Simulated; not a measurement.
# Structures of NbRh: which is lowest?

Plane-wave DFT with scalar-relativistic PAW potentials, cutoff 420 eV, Γ-centred meshes chosen by cell and gap, Gaussian smearing with energies taken to zero width. Every cell was relaxed (cell and atoms) in a run of its own, within the symmetry of its start. Functional: PBEsol.

Relaxed structures (starts from databases or built by putting these elements on another compound's sites):
A. Pmma, 4 atoms in the computed cell, a = 4.517 Å, b = 2.803 Å, c = 4.864 Å; sites (symmetry × multiplicity) Nb mm2 × 2, Rh mm2 × 2; start: database
B. P4/mmm, 2 atoms in the computed cell, a = 2.827 Å, c = 3.834 Å; sites (symmetry × multiplicity) Nb 4/mmm × 1, Rh 4/mmm × 1; start: database

Problem. Rank them by energy. Could pressure change the order?

Solution.
```tsv
structure	group	E − E(lowest) (meV/atom)	V (Å³/atom)	gap on mesh (eV)
B	P4/mmm	0.0	15.33	0.00
A	Pmma	20.0	15.40	0.00
```

B is lowest, 20 meV/atom under A. The lowest is also the densest of these, so pressure wouldn't bring one of the others in at first order. Other structures may lie lower than all of these, and vibrations aren't counted.

Time and hardware: of two timed runs behind this (PBEsol cell relaxation; inputs of 2 to 4 atoms), the shorter needed 46 s of wall time and the longer 1.8 min, on one thread of Arm Neoverse V1 or virtual AMD Turin (Zen 5). The hosts were shared with other jobs. The program was a development build.
